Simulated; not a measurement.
**Convergence of CdTe with the plane-wave cutoff**

These are results of DFT PBE, scalar-relativistic, plane waves, PAW, not measurements.

```
Cd Te
1.0
     4.63496    0.04153   -0.01606
    -2.28152    3.98354    0.03167
    -0.03647    0.06198   10.58207
Cd Te
3 3
Direct
  0.98460 0.52421 0.66871
  0.48515 0.50031 0.00422
  0.45529 0.95935 0.33229
  0.97936 0.52934 0.16935
  0.48642 0.48464 0.49684
  0.52994 0.00496 0.84184
```

```
Γ-centred k-mesh               : 8×8×4
occupation rule                : Gaussian smearing, 0.1 eV
spin treatment                 : unpolarised
valence charge of the PAW sets : Cd 20, Te 16
```

The atoms are held and the plane-wave cutoff is swept. Energies are extrapolated to zero smearing and count from the reference run, 600 eV. The cell was strained and its atoms displaced at random, so that forces don't vanish. Spin–orbit coupling is left out. Pressure is positive in compression and holds a correction for the finite cutoff (Pulay stress).

Times are rough; the reference took 2.8 min on 1 thread of Intel(R) Xeon(R) Platinum 8259CL CPU @ 2.50GHz (Skylake/Cascade Lake), with other jobs on the host, peak memory 1.9 GiB.

**Question.** One run gave ΔE = 1.60 meV/atom and P = -0.21 GPa. Which plane-wave cutoff did it use, of 200, 250, 300, 350, 420?

**Answer.** 420 eV. All runs:

```tsv
cutoff (eV)	ΔE (meV/atom)	P (GPa)	largest change of a force component (eV/Å)	plane waves at Γ	wall time (s)
200	10228	-1.66	0.344	1277	42
250	1214	0.03	0.041	1731	54
300	91.6	-0.19	0.011	2339	66
350	4.75	-0.21	0.001	2903	83
420	1.60	-0.21	0.000	3849	100
600	0.00	-0.21	0.000	6535	170
```

This form isn't the usual stable structure of the compound.